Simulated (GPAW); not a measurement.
# Mg2Ge (Fm-3m) in GPAW: reference runs

Reference runs on Mg2Ge: the cell as given.

Everything below comes from runs of GPAW 26.7.0. Logs are shortened: lines on timing, memory, paths and dates and some standing lists are left out, and cuts for length are marked. The log counts tension as positive stress, the text compression.

## 1. The crystal as given

It takes space group Fm-3m (No. 225, cubic). Conventional cell: a = 6.378 Å, b = 6.378 Å, c = 6.378 Å, α = 90.00°, β = 90.00°, γ = 90.00°. Ge (site symmetry m-3m) has 8 Mg at 2.76 Å as nearest neighbours. Around Mg (site symmetry -43m) lie 4 Ge at 2.76 Å.

## 2. Single point, PBEsol

The input, run.py:

```python
from ase import Atoms
from ase.dft.bandgap import bandgap
from ase.io import write
from ase.units import Bohr, GPa
from gpaw import GPAW, PW, setup_paths
from gpaw.elf import elf_from_dft_calculation

setup_paths.insert(0, '.')

atoms = Atoms(['Ge', 'Mg', 'Mg'],
              cell=[[0.0, 3.189, 3.189],
                    [3.189, 0.0, 3.189],
                    [3.189, 3.189, 0.0]],
              scaled_positions=[[0.0, 0.0, 0.0],
                                [0.75, 0.75, 0.75],
                                [0.25, 0.25, 0.25]],
              pbc=True)

calc = GPAW(mode=PW(800),
            xc='PBEsol',
            kpts={'size': (7, 7, 7), 'gamma': True},
            occupations={'name': 'fermi-dirac', 'width': 0.05},
            nbands=22,
            convergence={'density': 1e-05, 'energy': 1e-05},
            maxiter=150,
            txt='gpaw.txt')
atoms.calc = calc
energy = atoms.get_potential_energy()
forces = atoms.get_forces()
stress = atoms.get_stress()
calc.write('gs.gpw')
write('result.traj', atoms)
print(f'Energy: {energy:.6f} eV')
print('Forces (eV/A):')
print(forces.round(4))
print('Stress (GPa):', (stress / GPa).round(3))
print('Fermi level:', round(calc.get_fermi_level(), 4), 'eV')
print(f'Gap: {bandgap(calc)[0]:.4f} eV, direct: {bandgap(calc, direct=True)[0]:.4f} eV')

# fields on the real-space grid
write('density.cube', atoms, data=calc.get_pseudo_density() * Bohr**3)
write('potential.cube', atoms, data=calc.get_electrostatic_potential())
write('elf.cube', atoms, data=elf_from_dft_calculation(calc).data)
```

Potentials or basis: PAW data sets generated in the run's folder for this functional, pw.

Command:

```bash
gpaw-setup -f PBEsol Ge Mg
OMP_NUM_THREADS=1 python run.py
```

gpaw.txt:

```text
__  _  _
 | _ |_)|_||  |
 |__||  | ||/\| - 26.7.0

Input parameters:
  mode=PW(ecut=800.0),
  convergence={'density': 1e-05, 'energy': 1e-05},
  kpts=MonkhorstPack(size=(7, 7, 7), gamma=True),
  maxiter=150,
  nbands=22,
  occupations=Occupations(name='fermi-dirac', width=0.05),
  xc=XC(name='PBEsol')

Diagonalizing LCAO Hamiltonian
Converting LCAO to pw mode

                      Mg

            Mg

       Ge

Atoms  # Å, Bohr magnetons
|   | symbol |        x |        y |        z |    initial magnetic moments |
|---|--------|----------|----------|----------|-----------------------------|
| 0 |     Ge | 0.000000 | 0.000000 | 0.000000 | ( 0.0000,  0.0000,  0.0000) |
| 1 |     Mg | 4.783500 | 4.783500 | 4.783500 | ( 0.0000,  0.0000,  0.0000) |
| 2 |     Mg | 1.594500 | 1.594500 | 1.594500 | ( 0.0000,  0.0000,  0.0000) |

Unit cell  # Å
| periodic |        x |        y |        z |  lengths |    angles |
|----------|----------|----------|----------|----------|-----------|
|      yes | 0.000000 | 3.189000 | 3.189000 | 4.509927 | 60.000000 |
|      yes | 3.189000 | 0.000000 | 3.189000 | 4.509927 | 60.000000 |
|      yes | 3.189000 | 3.189000 | 0.000000 | 4.509927 | 60.000000 |

Number of symmetries: 48
Symmetry operations  # r_c * U_cc + t_c -> r_c
|    | kind |            matrix            |
|----|------|------------------------------|
|  0 |  σ   |  1, 0, 0,  1, 0,-1,  1,-1, 0 |
|  1 |  C2  |  1, 0, 0,  1,-1, 0,  1, 0,-1 |
|  2 |  E   |  1, 0, 0,  0, 1, 0,  0, 0, 1 |
|  3 |  σ   |  1, 0, 0,  0, 0, 1,  0, 1, 0 |
|  4 |  C4  |  1, 0,-1,  1, 0, 0,  1,-1, 0 |
|  5 |  S6  |  1, 0,-1,  1,-1, 0,  1, 0, 0 |
|  6 |  σ   |  1, 0,-1,  0, 1,-1,  0, 0,-1 |
|  7 |  C3  |  1, 0,-1,  0, 0,-1,  0, 1,-1 |
|  8 |  S6  |  1,-1, 0,  1, 0, 0,  1, 0,-1 |
|  9 |  C4  |  1,-1, 0,  1, 0,-1,  1, 0, 0 |
| 10 |  C3  |  1,-1, 0,  0,-1, 1,  0,-1, 0 |
| 11 |  σ   |  1,-1, 0,  0,-1, 0,  0,-1, 1 |
| 12 |  σ   |  0, 1, 0,  1, 0, 0,  0, 0, 1 |
| 13 |  C4  |  0, 1, 0,  0, 1,-1, -1, 1, 0 |
| 14 |  C3  |  0, 1, 0,  0, 0, 1,  1, 0, 0 |
| 15 |  S6  |  0, 1, 0, -1, 1, 0,  0, 1,-1 |
| 16 |  C2  |  0, 1,-1,  1, 0,-1,  0, 0,-1 |
| 17 |  σ   |  0, 1,-1,  0, 1, 0, -1, 1, 0 |
| 18 |  S4  |  0, 1,-1,  0, 0,-1,  1, 0,-1 |
| 19 |  C4  |  0, 1,-1, -1, 1, 0,  0, 1, 0 |
| 20 |  C3  |  0, 0, 1,  1, 0, 0,  0, 1, 0 |
| 21 |  σ   |  0, 0, 1,  0, 1, 0,  1, 0, 0 |
| 22 |  S6  |  0, 0, 1,  0,-1, 1, -1, 0, 1 |
| 23 |  C4  |  0, 0, 1, -1, 0, 1,  0,-1, 1 |
| 24 |  S4  |  0, 0,-1,  1, 0,-1,  0, 1,-1 |
| 25 |  C3  |  0, 0,-1,  0, 1,-1,  1, 0,-1 |
| 26 |  C2  |  0, 0,-1,  0,-1, 0, -1, 0, 0 |
| 27 |  S6  |  0, 0,-1, -1, 0, 0,  0,-1, 0 |
| 28 |  S4  |  0,-1, 1,  1,-1, 0,  0,-1, 0 |
| 29 |  C4  |  0,-1, 1,  0, 0, 1, -1, 0, 1 |
| 30 |  C2  |  0,-1, 1,  0,-1, 0,  1,-1, 0 |
| 31 |  σ   |  0,-1, 1, -1, 0, 1,  0, 0, 1 |
| 32 |  C3  |  0,-1, 0,  1,-1, 0,  0,-1, 1 |
| 33 |  S6  |  0,-1, 0,  0, 0,-1, -1, 0, 0 |
| 34 |  S4  |  0,-1, 0,  0,-1, 1,  1,-1, 0 |
| 35 |  C2  |  0,-1, 0, -1, 0, 0,  0, 0,-1 |
| 36 |  C2  | -1, 1, 0,  0, 1, 0,  0, 1,-1 |
| 37 |  S6  | -1, 1, 0,  0, 1,-1,  0, 1, 0 |
| 38 |  S4  | -1, 1, 0, -1, 0, 1, -1, 0, 0 |
| 39 |  C3  | -1, 1, 0, -1, 0, 0, -1, 0, 1 |
| 40 |  S6  | -1, 0, 1,  0, 0, 1,  0,-1, 1 |
| 41 |  C2  | -1, 0, 1,  0,-1, 1,  0, 0, 1 |
| 42 |  C3  | -1, 0, 1, -1, 1, 0, -1, 0, 0 |
| 43 |  S4  | -1, 0, 1, -1, 0, 0, -1, 1, 0 |
| 44 |  C2  | -1, 0, 0,  0, 0,-1,  0,-1, 0 |
| 45 |  i   | -1, 0, 0,  0,-1, 0,  0, 0,-1 |
| 46 |  σ   | -1, 0, 0, -1, 1, 0, -1, 0, 1 |
| 47 |  C2  | -1, 0, 0, -1, 0, 1, -1, 1, 0 |
[... 79 lines left out ...]
      type: gauss
      rc: 0.33  # [Å]
      lmax: 2
    cutoffs:
      filter: 1.86  # [Å]
      core: 0.54  # [Å]
    projectors
    | kind |    occ | energy [eV] | rcut [Å] |
    |------|--------|-------------|----------|
    |   2s |  2.000 |     -79.588 |    1.090 |
    |   3s |  2.000 |      -4.679 |    1.090 |
    |   2p |  6.000 |     -46.550 |    1.085 |
    |   3p |  0.000 |      -1.306 |    1.085 |
    |    d |        |       0.000 |    1.037 |

    Using partial waves for Mg as LCAO basis

Reference energy: -67931.130601  # eV

eigensolver:
  PPCG
  Converge bands: occupied
  niter=2

density mixing:
  MSR1-Mixer
  Pratt-step length: 0.05
  Maximum mixing coefficient: 0.75
  Old densities: 10
  SVD Regularization: 0.005
  Good broyden scale: 1.0
  Trust region scale: 1.0
  Backstep threshold: 4.0
  History deletion threshold: 6.0
  Fourier metric: weight=20.0, sigma=0.015

occupation numbers:
  Fermi-Dirac:
    width: 0.0500  # eV

poisson solver:
  ecut: 6400.0  # eV

xc functional:
  name: PBEsol with 2 nearest neighbor stencil

convergence criteria:
- Maximum integral of absolute [dens]ity change: 1e-05 electrons / valence electron
- Maximum [total energy] change in last 3 cyles: 1e-05 eV / valence electron
- Maximum integral of absolute [eigenst]ate change: 4e-08 eV^2 / valence electron
maximum number of iterations: 150

SCF iterations
|iter     | |      energy | eigst |  dens |
|---------|-|-------------|-------|-------|
|iter:   1| |   -9.772305 | +0.15 |       |
|iter:   2| |   -9.707506 | -2.29 | -1.17 |
|iter:   3| |   -9.428531 | -1.88 | -1.21 |
|iter:   4| |   -9.428482 | -3.38 | -1.87 |
|iter:   5| |   -9.428578c| -4.09 | -2.33 |
|iter:   6| |   -9.428583c| -5.97 | -3.58 |
|iter:   7| |   -9.428584c| -6.99 | -4.01 |
|iter:   8| |   -9.428584c| -8.05c| -4.88 |
|iter:   9| |   -9.428584c| -9.37c| -5.89c|

Converged in 9 steps
Energy contributions relative to reference atoms: (reference = -67931.130601)

Energy contributions:
  Kinetic:          10.148830
  Coulomb:          -6.002257
  Zero:             -0.090388
  External:          0.000000
  Xc:              -13.484187
  Entropy:          -0.001163
  Spinorbit:         0.000000
  ----------------------------
  Free energy:      -9.429166
  Extrapolated:     -9.428584

dipole moment: (-20.827657, -20.827657, -20.827657)  # |e|*Ang

Fermi level: 4.552
Eigenvalues  # (at kpt = [0.000, 0.000, 0.000])
| band index |      eig [eV] | occ [0-2] |
|------------|---------------|-----------|
|          0 |       -71.417 |     2.000 |
|        ... |               |           |
|          4 |       -38.394 |     2.000 |
|          5 |       -38.381 |     2.000 |
|          6 |       -38.381 |     2.000 |
|          7 |       -38.381 |     2.000 |
|          8 |        -5.291 |     2.000 |
|          9 |         4.465 |     1.704 |
[... 8 lines left out ...]
|         18 |        10.682 |     0.000 |
|         19 |        11.507 |     0.000 |
|        ... |               |           |
|         21 |        11.507 |     0.000 |

Gap: 0.206 eV
Transition (v -> c):
  (s=0, k=0, n=11, [0.00, 0.00, 0.00]) -> (s=0, k=16, n=12, [0.43, 0.43, 0.00])
Direct/indirect transitions are different
Direct gap: 1.017 eV
Transition at: (s=0, k=0, n=11, [0.00, 0.00, 0.00])

Forces  # eV/Ang
|        x |        y |        z |
|----------|----------|----------|
|  0.00000 | -0.00000 | -0.00000 |  # Ge   0
|  0.00000 | -0.00000 | -0.00000 |  # Mg   1
| -0.00000 | -0.00000 | -0.00000 |  # Mg   2

Stress tensor  # eV/Ang^3
|         x |         y |         z |
|-----------|-----------|-----------|
|  0.001094 |  0.000000 | -0.000000 |
|  0.000000 |  0.001094 | -0.000000 |
| -0.000000 | -0.000000 |  0.001094 |

# Writing to gs.gpw (mode='')
```

stdout:

```text
Energy: -9.428584 eV
Forces (eV/A):
[[ 0. -0. -0.]
 [ 0. -0. -0.]
 [-0. -0. -0.]]
Stress (GPa): [ 0.175  0.175  0.175 -0.    -0.     0.   ]
Fermi level: 4.5523 eV
Gap: 0.2064 eV, direct: 1.0171 eV
```

Wall time 34 s (1 thread of Arm Neoverse V1, shared host); peak memory 0.2 GiB.

Results:

```yaml
Free_energy: -9.4292 eV
Pressure: -0.2 GPa
Band_gap_on_the_k_mesh: 0.21 eV, indirect (least direct gap 1.02 eV)
```

Caveat: an odd mesh through Γ misses points on the zone boundary, where band edges often lie.
